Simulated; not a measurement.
**YNi2B2C under changes of volume**

One of the cells (10.886 Å³/atom); the others are scaled copies at fixed shape and fractional positions:

```
CELL_PARAMETERS angstrom
-1.77439 1.77439 5.18626
1.77439 -1.77439 5.18626
1.77439 1.77439 -5.18626
ATOMIC_POSITIONS crystal
Y 0.50000 0.50000 0.00000
Ni 0.25000 0.75000 0.50000
Ni 0.75000 0.25000 0.50000
C 0.00000 0.00000 0.00000
B 0.85610 0.85610 0.00000
B 0.14390 0.14390 0.00000
```

The cell is a database's computed one.

| Property | Result |
| --- | --- |
| Program | unnamed code |
| Functional | PBE |
| Potentials or basis | built-in PAW |
| Cutoff | 420 eV (not typed: the program's choice for these potentials) |
| k mesh | 11 × 11 × 11 |
| Occupations | fermi-dirac, width 0.05 eV |
| Spin | collinear spin, ferromagnetic start |
| Starting moments | [0.0, 1.0, 1.0, 0.0, 0.0, 0.0] μB |

```tsv
volume (Å³/atom)	energy over the lowest point (meV/atom)	pressure (GPa)	largest force (eV/Å)
10.233	26.54	13.6	0.422
10.450	11.53	8.7	0.280
10.668	2.89	4.2	0.145
10.886	0.00	0.2	0.016
11.104	2.29	-3.4	0.107
11.321	?	?	?
11.539	20.48	-9.7	0.336
```

Q: What does the run at 11.321 Å³/atom give?

A: Energy over the lowest point 9.27 meV/atom; pressure -6.7 GPa; largest force 0.224 eV/Å.

Worked out: A Birch-Murnaghan fit of order 3 (a polynomial in V^(-2/3)) to the other rows has its minimum at 10.89 Å³/atom with B0 = V·E''(V) = 190 GPa and B' = 4.2 at fixed shape and positions, which overstates the stiffness. It gives 9.26 meV/atom at 11.321 Å³/atom, against the run's 9.27, and -dE/dV = -6.7 GPa, against -6.7.

Energies are extrapolated to zero smearing.

Caveats: the starting moments weren't kept.

Timing: 7 timed runs behind this (PBE single point; inputs of 6 atoms) needed 21 to 35 s of wall time each (median 23 s), on 2 threads of Intel Xeon at 2.7 GHz. Launch command: `dft run input.yaml --threads 2 --pin off --max-ram 5120MiB --backend cpu --events-out ev --progress --plain --runs-dir out`. The hosts were shared with other jobs. The program was a development build.
